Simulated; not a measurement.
Crystal: NbW.

```
W Nb
1.0
     1.61743   -2.27363    0.00000
     1.61743    2.27363    0.00000
     0.00000    0.00000    4.59849
W Nb
1 1
Cartesian
  1.6174 0.0000 2.2992
  0.0000 0.0000 0.0000
```

The cell comes from a database or a generator and needn't be the stable form of this composition.

| Item | Value |
| --- | --- |
| Program | unnamed code |
| Task | relaxation of cell and atoms |
| Functional | PBEsol |
| Dispersion | D3(BJ) |
| Potentials or basis | built-in PAW |
| Cutoff | 420 eV (not typed: the program's choice for these potentials) |
| k mesh | 10 × 10 × 6 |
| Occupations | fermi-dirac, width 0.05 eV |
| Spin | no spin polarisation |

At the start: volume 16.91 Å³/atom.

Q: Where does the relaxation end?

A: It ends after 7 steps and the volume is 15.94 Å³/atom (-5.7 %); space group Cmmm (No. 65, to 0.05 Å).

The path:
```
step  energy change (eV)  largest force (eV/Å)  volume (Å³)
   1              0.0000                0.0000        33.82
   2             -0.0870                0.0000        32.12
   3             -0.0886                0.0000        31.90
   4             -0.0886                0.0000        31.89
   5             -0.0886                0.0000        31.88
   6             -0.0886                0.0000        31.89
   7             -0.0882                0.0000        31.89
```

Final structure:
```
W Nb
1.0
     1.58425   -2.23540    0.00000
     1.58425    2.23540    0.00000
     0.00000    0.00000    4.50219
W Nb
1 1
Direct
  0.50000 0.50000 0.50000
  0.00000 0.00000 0.00000
```

Caveat: the plane-wave basis is chosen anew once the cell has moved, so the energies of steps on either side of that aren't comparable; pairwise dispersion overbinds metals, which lowers pressure and volume; the PAW data sets come from PBE, with cores solved anew for the run's functional, which leaves a small shift of forces and pressure.

The PBEsol+D3(BJ) cell relaxation behind this (2 atoms in its input) needed 17 s (wall time) on 2 threads of Arm Neoverse V1, with a peak memory of 0.36 GiB. The command was `dft run input.yaml --threads 2 --pin off --max-ram 5632MiB --backend cpu --events-out ev --progress --plain --runs-dir out`. The host was shared with other jobs. The program was a development build.
